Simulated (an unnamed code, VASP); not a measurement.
# CdF2: VASP beside the unnamed code

Aim: how closely do two programs agree when they are given the same cell, functional and k mesh? The cell is taken from a series of runs on this material, whose earlier steps may have relaxed, scaled, displaced or heated it; both programs get it as it stands.

Method: plane waves, with VASP 6.6.1 beside it; PBEsol, in the unnamed code.

## 1. The structure

Symmetry: Fm-3m, No. 225, cubic system. Conventional cell: a = 5.388 Å, b = 5.388 Å, c = 5.388 Å, α = 90.00°, β = 90.00°, γ = 90.00°. Nearest to Cd lie 8 F at 2.33 Å. F has 4 Cd at 2.33 Å nearest. Farther neighbours and most contacts between anions are not listed.

Coordinates:

```xyz
3
Lattice="0.0000 2.6940 2.6940 2.6940 0.0000 2.6940 2.6940 2.6940 0.0000" Properties=species:S:1:pos:R:3 pbc="T T T"
Cd    0.0000    0.0000    0.0000
F     1.3470    1.3470    1.3470
F     4.0410    4.0410    4.0410
```

## 2. VASP: single point, PBEsol

With cell and atoms fixed, the geometry can't cause a difference; cores, projectors, grids and the points listed under the comparison can.

Lines of VASP's logs that name or quote its potential files are left out.

File INCAR:

```
ALGO = Normal ; EDIFF = 1E-6
ENCUT = 520 ; GGA = PS
ISIF = 2 ; ISMEAR = 0
LASPH = True ; LCHARG = True
LELF = True ; LREAL = False
LVHAR = True ; LWAVE = False
NBANDS = 20 ; NELM = 80
PREC = Accurate ; SIGMA = 0.01
```

File POSCAR:

```
CdF2
1.0
    0.0000000000      2.6940000000      2.6940000000
    2.6940000000      0.0000000000      2.6940000000
    2.6940000000      2.6940000000      0.0000000000
Cd F
1 2
Direct
    0.0000000000      0.0000000000      0.0000000000
    0.2500000000      0.2500000000      0.2500000000
    0.7500000000      0.7500000000      0.7500000000
```

File KPOINTS:

```
k-points
0
Gamma
  3 3 3
```

Potentials, in the order of the species: Cd and F (PBE family, release 64).

Started as:

```bash
mpirun -np 1 vasp_std > vasp.out
```

Numbers of over 12 decimals in the logs are rounded to 6 here.

What it wrote:

```text
[banner, memory and clock lines left out]
POSCAR found type information on POSCAR CdF
 POSCAR found :  2 types and       3 ions
|                                                                             |
|                                                                             |
|     You enforced a specific xc type in the INCAR file but a different       |
|     [... a line on the potential file left out ...]
|     I HOPE YOU KNOW WHAT YOU ARE DOING!                                     |
|                                                                             |

 LDA part: xc-table for (Slater+PW92), standard interpolation
 POSCAR, INCAR and KPOINTS ok, starting setup
 FFT: planning ... GRIDC
 FFT: planning ... GRID_SOFT
 FFT: planning ... GRID
 WAVECAR not read
 entering main loop
N       E                     dE             d eps       ncg     rms          rms(c)
DAV:   1     0.181393752709E+03    0.18139E+03   -0.15630E+04   176   0.134E+03
DAV:   2    -0.492459289536E+01   -0.18632E+03   -0.17763E+03   184   0.332E+02
DAV:   3    -0.129801491007E+02   -0.80556E+01   -0.80338E+01   184   0.735E+01
DAV:   4    -0.130194106182E+02   -0.39262E-01   -0.39259E-01   172   0.508E+00
DAV:   5    -0.130195514149E+02   -0.14080E-03   -0.14080E-03   176   0.277E-01    0.949E+00
DAV:   6    -0.115783964877E+02    0.14412E+01   -0.32936E+00   204   0.346E+01    0.726E+00
DAV:   7    -0.116048437174E+02   -0.26447E-01   -0.72236E-01   168   0.746E+00    0.427E+00
DAV:   8    -0.115932880177E+02    0.11556E-01   -0.14106E-01   164   0.346E+00    0.695E-01
DAV:   9    -0.115837748693E+02    0.95131E-02   -0.31997E-02   196   0.216E+00    0.100E-01
DAV:  10    -0.115843076213E+02   -0.53275E-03   -0.36249E-03   168   0.559E-01    0.102E-01
DAV:  11    -0.115844088570E+02   -0.10124E-03   -0.93398E-05   172   0.103E-01    0.467E-02
DAV:  12    -0.115844341846E+02   -0.25328E-04   -0.96569E-05   168   0.806E-02    0.191E-02
DAV:  13    -0.115844376165E+02   -0.34319E-05   -0.84795E-06   172   0.295E-02    0.692E-03
DAV:  14    -0.115844376331E+02   -0.16591E-07   -0.38147E-07   136   0.769E-03
   1 F= -.11584438E+02 E0= -.11584438E+02  d E =-.498853E-26
```

From OUTCAR (step 2):

```text
 ion  position               nearest neighbor table
   1  0.000  0.000  0.000-   3 2.33   3 2.33   3 2.33   2 2.33   3 2.33   2 2.33   2 2.33   2 2.33

   2  0.250  0.250  0.250-   1 2.33   1 2.33   1 2.33   1 2.33
   3  0.750  0.750  0.750-   1 2.33   1 2.33   1 2.33   1 2.33

----------------------------------------------------------------------------------------

  volume of cell :      39.1041

  direct lattice vectors                    reciprocal lattice vectors
     0.000000000  2.694000000  2.694000000    -0.185597624  0.185597624  0.185597624
     2.694000000  0.000000000  2.694000000     0.185597624 -0.185597624  0.185597624
     2.694000000  2.694000000  0.000000000     0.185597624  0.185597624 -0.185597624

 Following reciprocal coordinates:
            Coordinates               Weight
  0.000000  0.000000  0.000000      1.000000
  0.333333  0.000000  0.000000      8.000000
  0.333333  0.333333  0.000000      6.000000
 -0.333333  0.333333  0.000000     12.000000
   k-points           NKPTS =      4   k-points in BZ     NKDIM =      4   number of bands    NBANDS=     20
   number of dos      NEDOS =    301   number of ions     NIONS =      3
   total plane-waves  NPLWV =  21952
   dimension x,y,z NGX =    28 NGY =   28 NGZ =   28
   dimension x,y,z NGXF=    56 NGYF=   56 NGZF=   56
   ions per type =               1   2
   NGX,Y,Z   is equivalent  to a cutoff of  12.22, 12.22, 12.22 a.u.
   NGXF,Y,Z  is equivalent  to a cutoff of  24.44, 24.44, 24.44 a.u.
 SYSTEM =  unknown system
   PREC   = accura    normal or accurate (medium, high low for compatibility)
   ISTART =      0    job   : 0-new  1-cont  2-samecut
   ICHARG =      2    charge: 1-file 2-atom 10-const
   ISPIN  =      1    spin polarized calculation?
   LNONCOLLINEAR =      F non collinear calculations
   LSORBIT =      F    spin-orbit coupling
   LASPH  =      T    aspherical Exc in radial PAW
   ENCUT  =  520.0 eV  38.22 Ry    6.18 a.u.   7.08  7.08  7.08*2*pi/ulx,y,z
   NELM   =     80;   NELMIN=  2; NELMDL= -5     # of ELM steps
   EDIFF  = 0.1E-05   stopping-criterion for ELM
   LREAL  =      F    real-space projection
   EDIFFG = 0.1E-04   stopping-criterion for IOM
   NSW    =      0    number of steps for IOM
   IBRION =     -1    ionic relax: 0-MD 1-quasi-New 2-CG
   NFREE  =      0    steps in history (QN), initial steepest desc. (CG)
   ISIF   =      2    stress and relaxation
   ISYM   =      2    0-nonsym 1-usesym 2-fastsym
   POTIM  = 0.5000    time-step for ionic-motion
   TEBEG  =    0.0;   TEEND  =   0.0 temperature during run
   PSTRESS=    0.0 pullay stress
   NELECT =      26.0000    total number of electrons
   NUPDOWN=      -1.0000    fix difference up-down
   EMIN   =  10.00;   EMAX   =-10.00  energy-range for DOS
   EFERMI =   0.00;   METHOD = LEGACY
   ISMEAR =     0;   SIGMA  =   0.01  broadening in eV -4-tet -1-fermi 0-gaus
   EFERMI_NEDOS =   21; number of points for ismear=-14 and -15
   IALGO  =     38    algorithm
   IMIX   =      4    mixing-type and parameters
     AMIX     =   0.40;   BMIX     =  1.00
     AMIX_MAG =   1.60;   BMIX_MAG =  1.00
  volume/ion in A,a.u.               =      13.03        87.96
  Fermi-wavevector in a.u.,A,eV,Ry     =   1.428867  2.700166 27.778468  2.041660
  Thomas-Fermi vector in A             =   2.548882
   LORBIT       =      0    0 simple, 1 ext, 2 COOP (PROOUT), +10 PAW based schemes
   GGA     = PS    functional components
   LHFCALC =     F    Hartree Fock is set to
   AEXX    =    0.0000 exact exchange contribution
   IVDW    =     0    specifies the selected vdW correction
   LEPSILON=     F    determine dielectric tensor
   LRPA    =     F    only Hartree local field effects (RPA)
 non-spin polarized calculation
[...]
maximum number of plane-waves:      1067
   NGX = 15   NGY = 15   NGZ = 15

 number of electron      25.9999990 magnetization

 Free energy of the ion-electron system (eV)
  ---------------------------------------------------
  PAW double counting   =      2513.79806445    -2486.89571130
  entropy T*S    EENTRO =        -0.00000000
  ext. energy  EPLUGINS =         0.00000000
  ---------------------------------------------------
  free energy    TOTEN  =       -11.58443763 eV

  energy without entropy =      -11.58443763  energy(sigma->0) =      -11.58443763

 E-fermi :  -1.5669

 val. band max:       -1.6407784095   @ k =   0.3333   0.3333   0.0000
 cond. band min:       1.4623962542   @ k =   0.0000   0.0000   0.0000
 fundamental gap:      3.1031746637
 Fermi energy:        -1.5669057002

 k-point     1 :       0.0000    0.0000    0.0000
  band No.  band energies     occupation
      1     -22.1523      2.00000
      2     -21.0160      2.00000
      3      -7.0701      2.00000
      4      -7.0701      2.00000
      5      -7.0701      2.00000
      6      -5.8206      2.00000
      7      -5.8206      2.00000
      8      -2.4283      2.00000
      9      -2.4283      2.00000
     10      -2.4283      2.00000
     11      -1.9281      2.00000
     12      -1.9281      2.00000
     13      -1.9281      2.00000
     14       1.4624      0.00000
     15      11.0581      0.00000
     16      11.0581      0.00000
     17      11.0581      0.00000
     18      15.9496      0.00000
     19      18.2301      0.00000
     20      18.2301      0.00000

 k-point     2 :       0.3333    0.0000    0.0000
  band No.  band energies     occupation
      1     -21.8386      2.00000
      2     -21.2962      2.00000
      3      -6.7851      2.00000
      4      -6.7851      2.00000
      5      -6.0606      2.00000
      6      -5.8275      2.00000
      7      -5.8275      2.00000
      8      -4.0507      2.00000
      9      -3.0631      2.00000
     10      -3.0522      2.00000
     11      -3.0522      2.00000
     12      -1.8569      2.00000
     13      -1.8569      2.00000
     14       4.3493      0.00000
     15       8.4663      0.00000
     16      12.3547      0.00000
     17      12.3547      0.00000
     18      16.8375      0.00000
     19      16.8375      0.00000
     20      17.6456      0.00000

 k-point     3 :       0.3333    0.3333    0.0000
  band No.  band energies     occupation
      1     -21.7961      2.00000
      2     -21.3065      2.00000
      3      -6.5118      2.00000
      4      -6.4697      2.00000
      5      -6.4697      2.00000
      6      -5.9351      2.00000
      7      -5.7309      2.00000
      8      -4.3006      2.00000
      9      -3.8171      2.00000
     10      -3.8171      2.00000
     11      -1.9370      2.00000
     12      -1.6408      2.00000
     13      -1.6408      2.00000
     14       4.8359      0.00000
     15       8.4471      0.00000
     16      12.3253      0.00000
     17      12.3253      0.00000
     18      12.4287      0.00000
     19      18.7194      0.00000
     20      19.2024      0.00000

------------------------ aborting loop because EDIFF is reached ----------------------------------------

  FORCE on cell =-STRESS in cart. coord.  units (eV):
  Direction    XX          YY          ZZ          XY          YZ          ZX
  --------------------------------------------------------------------------------------
  augment    66.27767    66.27767    66.27767    -0.00011    -0.00011    -0.00011
  -------------------------------------------------------------------------------------
  Total        0.1377750      0.1377750      0.1377750     -0.0000000      0.0000000     -0.0000000
  in kB        5.6449264      5.6449264      5.6449264     -0.0000000      0.0000000     -0.0000000
  external PRESSURE =       5.6449264 kB  Pullay stress =       0.0000000 kB

 VOLUME and BASIS-vectors are now :
 -----------------------------------------------------------------------------
  energy-cutoff  :      520.00
  volume of cell :       39.10
      direct lattice vectors                 reciprocal lattice vectors
     0.000000000  2.694000000  2.694000000    -0.185597624  0.185597624  0.185597624
     2.694000000  0.000000000  2.694000000     0.185597624 -0.185597624  0.185597624
     2.694000000  2.694000000  0.000000000     0.185597624  0.185597624 -0.185597624

 POSITION                                       TOTAL-FORCE (eV/Angst)
 -----------------------------------------------------------------------------------
      0.00000      0.00000      0.00000        -0.000000     -0.000000     -0.000000
      1.34700      1.34700      1.34700        -0.000000      0.000000     -0.000000
      4.04100      4.04100      4.04100         0.000000      0.000000      0.000000
 -----------------------------------------------------------------------------------
    total drift:                                0.000000      0.000000      0.000000

  FREE ENERGIE OF THE ION-ELECTRON SYSTEM (eV)
  ---------------------------------------------------
  free  energy   TOTEN  =       -11.5844376331 eV

  energy  without entropy=      -11.5844376331  energy(sigma->0) =      -11.58443763

[... 1 further part left out ...]
```

The run ends at a pressure of 0.56 GPa.

## 3. The unnamed code: single point, PBEsol

The unnamed code runs on its default PAW (the set named soft_2) files.

The same cell, functional and mesh now go to the unnamed code, which takes its cutoff from its data sets.

File input.yaml:

```yaml
crystal:
  lattice:
    - [0.0, 2.694, 2.694]
    - [2.694, 0.0, 2.694]
    - [2.694, 2.694, 0.0]
  atoms:
    - { symbol: Cd, position: [0.0, 0.0, 0.0] }
    - { symbol: F, position: [0.25, 0.25, 0.25] }
    - { symbol: F, position: [0.75, 0.75, 0.75] }
kpoints:
  mp_grid: { grid: [3, 3, 3] }
  band_path:
    path:
      - [[0.0, 0.0, 0.0], [0.5, 0.0, 0.5], [0.5, 0.25, 0.75], [0.375, 0.375, 0.75], [0.0, 0.0, 0.0], [0.5, 0.5, 0.5], [0.625, 0.25, 0.625], [0.5, 0.25, 0.75], [0.5, 0.5, 0.5], [0.375, 0.375, 0.75]]
      - [[0.625, 0.25, 0.625], [0.5, 0.0, 0.5]]
    npoints: 6
scf:
  occupations: { method: fixed }
  n_extra_bands: 7
hamiltonian:
  xc: pbesol
  pseudopotentials: { kind: paw }
output:
  optics:
    e_range: [0, 14]
    de: 0.025
    sigma: 0.1
    nscf_kmesh: { grid: [12, 12, 12] }
    kdotp_interpolation: "on"
    bands: { spectra_wanted_up_to: 14 }
  write_bands: true
```

Started as:

```bash
dft run input.yaml --threads 4 --pin off --max-ram 8192MiB --backend cpu --events-out ev --progress --plain --runs-dir out
```

What it wrote:

```text
scf.n_extra_bands = 7 over 17 filled bands (N_el = 34.0): the run solves 24 bands
Engine: dft, x86_64-unknown-linux-gnu
Pseudopotentials: kind: paw
Pseudopotential: Cd, paw, valence charge 20, recommended cutoff 420 eV (normal), Cd.paw
Pseudopotential: F, paw, valence charge 7, recommended cutoff 420 eV (normal), F.paw
Functional definition: PBEsol
  exchange = pbesol_x
  correlation = pbesol_c
Crystal: 3 atoms, lattice volume = 39.104 Å³
Basis set: ecut = 420 eV, 749 PW (Γ)
Bands: 24, of which v1, the nominal top of the filled ones, is band 17 counted from 1 (16 counted from 0)
Symmetry: 48 space group operations
Space group: Fm-3m (ITA 225), of the structure as read, at distance tolerance 3.4e-5 Å
k-points: 4 of 27
Non-local potential: Cd, projectors of the file, l = 0: 3, l = 1: 2, l = 2: 2, l = 3: 1
Non-local potential: F, projectors of the file, l = 0: 2, l = 1: 2, l = 2: 1
PAW form: soft (Blöchl's): semilocal exchange-correlation on the pseudo side does not see the compensation charge
PAW frozen core: Cd, regenerated for the run's functional, and the local potential with it (the file was generated under x = pbe(κ = 0.804, μ = 0.219515), c = pbe(β = 0.066725))
PAW frozen core: F, regenerated for the run's functional, and the local potential with it (the file was generated under x = pbe(κ = 0.804, μ = 0.219515), c = pbe(β = 0.066725))
PAW one-centre angular grid: Cd, 590 points (default); XC on 64 Gauss nodes
PAW one-centre angular grid: F, 110 points (default); XC on 64 Gauss nodes
Initial density: superposition of atomic densities (neutral atoms: chi_scale 0, normalization atom), corrected by the library's trained network
Initial wavefunctions: pseudopotential atomic-orbital guess
Functional: x = pbesol(κ = 0.804, μ = 0.123457), c = pbesol(β = 0.046)
SCF iter   1: F=—  HF=-9785.873124 eV  |F-HF|=—  |Δ(HF+E_count)|=         —  Δρ=1.63e-2  dr2=6.61e-2  ethr=1.77e-3  ⟨swp⟩=4.2  Hψ=335  notcnv=0  defer=18
preconditioner: auto → none  [insulator: Δε(μ)=2.960 eV  Ē_g=19.603 eV  n_scr=14 (ndim 8)  ℏωp=30.3 eV  f_vac=0.125  ε∞_Penn≈3.4]
SCF iter   2: F=—  HF=-9785.858156 eV  |F-HF|=—  |Δ(HF+E_count)|=   1.50e-2  Δρ=7.83e-3  dr2=1.38e-2  ethr=1.95e-4  ⟨swp⟩=2.0  Hψ=189  notcnv=0  defer=18
SCF iter   3: F=—  HF=-9785.854017 eV  |F-HF|=—  |Δ(HF+E_count)|=   4.14e-3  Δρ=8.19e-4  dr2=1.39e-4  ethr=4.05e-5  ⟨swp⟩=2.0  Hψ=146  notcnv=0  defer=18
SCF iter   4: F=—  HF=-9785.854025 eV  |F-HF|=—  |Δ(HF+E_count)|=   8.38e-6  Δρ=3.73e-4  dr2=1.95e-5  ethr=4.10e-7  ⟨swp⟩=2.2  Hψ=113  notcnv=0  defer=16
SCF iter   5: F=—  HF=-9785.854056 eV  |F-HF|=—  |Δ(HF+E_count)|=   3.09e-5  Δρ=1.47e-5  dr2=3.45e-8  ethr=5.73e-8  ⟨swp⟩=2.2  Hψ=146  notcnv=0  defer=10
SCF iter   6: F=—  HF=-9785.854041 eV  |F-HF|=—  |Δ(HF+E_count)|=   1.53e-5  Δρ=2.57e-6  dr2=8.15e-10  ethr=1.01e-10  ⟨swp⟩=2.2  Hψ=149  notcnv=0  defer=10
SCF iter   7: F=-9785.854041 eV  HF=-9785.854041 eV  |F-HF|=1.27e-11  |Δ(HF+E_count)|=   2.60e-9  Δρ=9.45e-8  dr2=1.17e-12  ethr=1.00e-12  ⟨swp⟩=7.0  Hψ=472  notcnv=0
SCF 1 converged in 7 iterations: F = -9785.854041 eV  dr2 = 1.17e-12
  greatest PAW one-centre occupation: 1.000 electrons in one spin orbital (limit 2), on the Cd atom at site 0 (counted from 0), in its partial waves of l = 1
NSCF: frozen V_eff on 62 k-points
NSCF: frozen V_eff on 72 k-points
[...]
output.optics: what the bands over the 30 summed would add to eps1, eps2 and the energy-loss function is held between a lower and an upper bound (7 Lanczos steps). eps1, eps2 and their loss function (loss_summed_bands) are given on every row as the summed bands alone make them. Along an axis, on a row where the two bounds hold the loss function to about 1 % of the greater of itself and 0.5 % of |1/eps|, its cell (loss_completed) is given, with the completed eps1 and eps2 that it is formed of (a cell that is left empty reads nan in the table and null in the record). The two bounds hold it so along every axis on all 561 rows up to 14.000 eV. [rest of the remark cut]
SCF converged after 7 iterations
Free energy (F): -9785.854041 eV
Harris-Foulkes:  -9785.854041 eV  (|F-HF|=1.27e-11)
Internal energy: -9785.854041 eV  (E = F + TS)
E sigma→0 (E₀):  -9785.854041 eV
Fermi energy:    6.112519 eV
--- Per-component energies (eV) ---
  E_band       = -483.868597
  E_kinetic    = 916.799520
  E_local      = -4232.961795  (includes V_loc(G=0)·N_el)
  E_nonlocal   = 187.998027
  E_hartree    = 1871.368720
  E_xc         = -331.079318
  E_vxc        = -421.721114  (∫ρ·V_xc dr)
  E_paw        = -4404.553475  (= ΣΔE_a)
  E_vpaw       = -676.724768  (= ΣTr[D̂ρ^β])
  E_aug_tail   = 0.004068  (compensation charges beyond the density's cutoff)
  E_ewald      = -3793.856633
  E_core_change = 0.426845  (= ΣΔE_core)
  E_smearing   = -0.000000  (= −TS)
  E_closure    = 0.000000  (closes the sum)
  Σ components = -9785.854041   (vs F -9785.854041, Δ=0.00e0)
--- Band table (eV) ---
  k-point 0: bands = [... 13 lower, 5.3201, 5.8283, 5.8283, 5.8283, 9.2497, 18.8159, 18.8159, 18.8159, ... 3 higher]
  k-point 1: bands = [... 13 lower, 4.7005, 4.7005, 5.8979, 5.8979, 12.1267, 16.2230, 20.1191, 20.1191, ... 3 higher]
  k-point 2: bands = [... 13 lower, 3.9401, 5.8085, 6.1125, 6.1125, 12.6154, 16.2239, 20.0781, 20.0781, ... 3 higher]
  k-point 3: bands = [... 13 lower, 4.2338, 4.9695, 5.9543, 6.0544, 13.9769, 16.8147, 17.5564, 20.7115, ... 3 higher]
```

Wall time 5.9 s (4 threads of AMD EPYC 9R45 (Zen 5), shared host); peak memory 0.82 GiB.

## 4. Differences

Known differences besides the potentials themselves: fixed occupations in the unnamed code, narrow Gaussian smearing in VASP; the data sets hold 34 valence electrons in the unnamed code (on its default PAW (the set named soft_2) files) and 26 in VASP; the cutoff is 420 eV in the unnamed code and 520 eV in VASP; the unnamed code makes its cores anew for this functional, VASP keeps those of its PBE data sets. Total energies have different zeros and are not compared.

The two programs side by side:

```
              quantity  unnamed  VASP  difference
gap on the k mesh (eV)   3.137  3.103      +0.034
```

A gap on the mesh is an upper bound, since the band edges may lie between its points.

## 5. Summary of results

```yaml
difference_in_gap_on_the_k_mesh_single_point_pbesol: 0.034 eV
```

The difference in gap on the k mesh is 0.034 eV (single point, PBEsol), within the 0.08 eV picked in this series as the mark of a large difference. The data sets hold unlike numbers of valence electrons (34 in the unnamed code and 26 in VASP), so part of the differences may come from the potentials. How closely two codes agree says nothing of how well the functional describes the real material.

[Lines on the potential files, build, host, timing and source positions are cut from VASP's logs without a mark.]

[Logs are printed without paths, hosts, clocks, repeated set-up lines and the standing remarks that a program may print on its own settings, such as how far it seeks lower states.]

[Hosts, paths, dates, database ids (printed as entryN), source tags and the programs' standing remarks are cut or masked in the printed files.]

[VASP runs that did not converge can be left out without a line of their own.]
